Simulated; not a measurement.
A sound run on Gd (R-3m), no spin polarisation (DFT, PBE, PAW with the program's default frozen-core files, scalar-relativistic):

```yaml
crystal:
  lattice:
    - [1.8248561918, 1.0535812136, 8.90239077]
    - [-1.8248561918, 1.0535812136, 8.90239077]
    - [0.0, -2.1071624271, 8.90239077]
  atoms:
    - { symbol: Gd, position: [0.0, 0.0, 0.0] }
    - { symbol: Gd, position: [0.2229111, 0.2229111, 0.2229111] }
    - { symbol: Gd, position: [0.7770889, 0.7770889, 0.7770889] }
kpoints:
  mp_grid: { grid: [11, 11, 11] }
scf:
  occupations: { method: fermi_dirac, width: 0.1 }
hamiltonian:
  xc: pbe
  pseudopotentials: { kind: paw }
output:
  forces: true
  stress: true
  eigenvalues: true
  populations: true
  dos: { projected: true, de: 0.1, e_range: [-8, 5] }
```

It converged in 14 iterations. The run has no spin polarisation. Pressure -1.50 GPa.

A copy of this input with one fault was run (output keys and an iteration cap apart), and the program printed:

```
Error: inconsistent input (basis.ecutwfc, kpoints): the smallest per-k basis holds n_pw = 18 plane waves (k-point 33, counted from 0 among those solved) but the deck needs at least 28 band(s) per channel, and no run solves more bands than the smallest per-k basis has plane waves; raise basis.ecutwfc until the smallest per-k basis, which caps the automatic band count, holds at least 28 plane waves
```

What kind of fault is it?

It is a cutoff far too low:
```diff
+  max_iter: 100
+basis:
+  ecutwfc: "20 eV"
```
